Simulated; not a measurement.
Write the native input for the program that does the following.

```
Task                : relaxation of cell and atoms
Functional          : PBEsol
Potentials or basis : built-in PAW
Cutoff              : 420 eV (not typed: the program's choice for these potentials)
k mesh              : 10 × 10 × 10
Occupations         : fermi-dirac, width 0.05 eV
Spin                : no spin polarisation
```

Crystal: CaF3.

```
Ca F
1.0
    -1.89941    1.89941    3.22268
     1.89941   -1.89941    3.22268
     1.89941    1.89941   -3.22268
Ca F
1 3
Cartesian
  0.0000 0.0000 0.0000
  0.0000 0.0000 3.2227
  1.8994 0.0000 1.6113
  0.0000 1.8994 1.6113
```

The cell comes from a database or a generator and needn't be the stable form of this composition.

The input as run:

input.yaml

```yaml
crystal:
  lattice:
    - [-1.899407, 1.899407, 3.222683]
    - [1.899407, -1.899407, 3.222683]
    - [1.899407, 1.899407, -3.222683]
  atoms:
    - { symbol: Ca, position: [0.0, 0.0, 0.0] }
    - { symbol: F, position: [0.5, 0.5, 0.0] }
    - { symbol: F, position: [0.25, 0.75, 0.5] }
    - { symbol: F, position: [0.75, 0.25, 0.5] }
hamiltonian:
  xc: pbesol
  pseudopotentials: { kind: paw }
kpoints:
  mp_grid: { grid: [10, 10, 10] }
scf:
  occupations: { method: fermi_dirac, width: 0.05 }
output:
  forces: true
  stress: true
  eigenvalues: true
  write_density: true
  write_potential: true
  elf: true
  volumetric_format: npy
relax:
  f_tol: 0.01
  max_steps: 40
  cell: { stress_tol: 0.05 }
```

Potentials or basis: built-in PAW.

Run with:

```sh
$ dft run input.yaml --threads 2 --pin off --max-ram 5632MiB --backend cpu --events-out ev --progress --plain --runs-dir out
```

It gave:

| Quantity | Value |
| --- | --- |
| Relaxed volume | 11.13 Å³/atom |
| Relaxed cell | a = 4.079 Å, b = 4.079 Å, c = 4.079 Å, α = 124.28°, β = 124.28°, γ = 82.74° |
| Space group after relaxing (to 0.05 Å) | I4/mmm (No. 139) |
| Energy gained by relaxing | 7.4 meV/atom |
| Ionic steps | 10 |
| Pressure after relaxing | 0.0 GPa |
| Band gap on the k mesh | none (metal or under the smearing width) |

Caveat: the plane-wave basis is chosen anew once the cell has moved, so the energies of steps on either side of that aren't comparable; the pressure holds a Pulay correction of +0.9 GPa for the finite cutoff; an odd number of electrons without spin polarisation forces a metal; a magnetic or distorted state may lie lower; the PAW data sets come from PBE, with cores solved anew for the run's functional, which leaves a small shift of forces and pressure.

Run time: 47 s on 2 threads of Arm Neoverse N1 (shared host), peak memory 0.38 GiB.
